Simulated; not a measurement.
LiH4CSNO2 — electric field gradients

The cell is a computed structure from the Materials Project (it need not be an observed phase).

Space group Pnma (No. 62); a = 5.8890, b = 8.3815, c = 9.9051 Å.

| site | Wyckoff | site symmetry | x | y | z |
| --- | --- | --- | --- | --- | --- |
| Li | 4c | .m. | 0.6151 | 0.2500 | 0.2131 |
| H5 | 8d | 1 | 0.1871 | 0.5714 | 0.5911 |
| H13 | 8d | 1 | 0.1529 | 0.4831 | 0.7306 |
| C | 4c | .m. | 0.9592 | 0.2500 | 0.9680 |
| S | 4c | .m. | 0.1870 | 0.2500 | 0.8721 |
| N | 4c | .m. | 0.7994 | 0.2500 | 0.0402 |
| O | 8d | 1 | 0.1584 | 0.5889 | 0.6873 |

One atom of each set is listed.

The numbers come from a DFT calculation (PBE, plane waves and PAW, scalar-relativistic, 420 eV cutoff, Γ-centred 4×3×2 k-points, Fermi–Dirac smearing 0.02 eV).

Conventions: |V_zz| ≥ |V_yy| ≥ |V_xx|, η = (V_xx − V_yy)/V_zz, C_Q = eQV_zz/h.

6Li: I = 1, Q = -0.8080 mb; ²H: I = 1, Q = 2.858 mb; S-33: I = 3/2, Q = -69.40 mb; ¹⁴N: I = 1, Q = 20.44 mb; O-17: I = 5/2, Q = -25.58 mb. Quadrupole moments are those of Pyykkö's year-2017 table.

(1) What field gradients does the calculation give at each kind of site?

Results:

(1) 

| site | atoms | first shell | V_xx, V_yy, V_zz (10²¹ V/m²) | η | C_Q (MHz) |
| --- | --- | --- | --- | --- | --- |
| Li | 4 | 1 N at 2.03 Å, 4 O at 2.12–2.14 Å | -0.007, -0.046, 0.053 | 0.74 | -0.001 |
| H5 | 8 | 1 O at 0.98 Å | -1.77, -2.16, 3.93 | 0.10 | 0.271 |
| H13 | 8 | 1 O at 0.99 Å | -1.59, -2.00, 3.58 | 0.11 | 0.248 |
| C | 4 | 1 N at 1.18 Å, 1 S at 1.64 Å, angle 178°; also 2 Li at 3.16–3.29 Å | 1.43, 1.46, -2.90 | 0.01 | – |
| S | 4 | 1 C at 1.64 Å | -10.53, -11.07, 21.6 | 0.03 | -36.2 |
| N | 4 | 1 C at 1.18 Å, 1 Li at 2.03 Å, angle 160°; also 1 Li at 3.07 Å | 2.15, 2.43, -4.57 | 0.06 | -2.26 |
| O | 8 | 2 H at 0.98–0.99 Å, 2 Li at 2.12–2.14 Å | 1.17, 13.36, -14.53 | 0.84 | 8.99 |

At H5 and H13 V_zz points along its bond to O (within 1°) in each case. At C V_zz points along the shorter of its two bonds, to N (within 2°). At S V_zz points along its bond to C (within 1°).

C has no stable isotope with a ground-state quadrupole moment in the table, so no C_Q is given.

The largest force is 0.3 eV/Å, so the atoms aren't at the calculated equilibrium and relaxing them would move these values. With these PAW files V_zz is typically within 2 to 3 % of all-electron values, but misses above 10 % occur on Li. The lattice is static: at room temperature water may turn and average the couplings of its hydrogen.

Cost: the run behind this (40 atoms in its input) took 73 s (wall time) on one thread of Arm Neoverse V1. Command: `dft run input.yaml --threads 1 --pin off --max-ram 2560MiB --backend cpu --events-out ev --progress --plain --runs-dir out`. The host was shared with other jobs. The program was a development build.
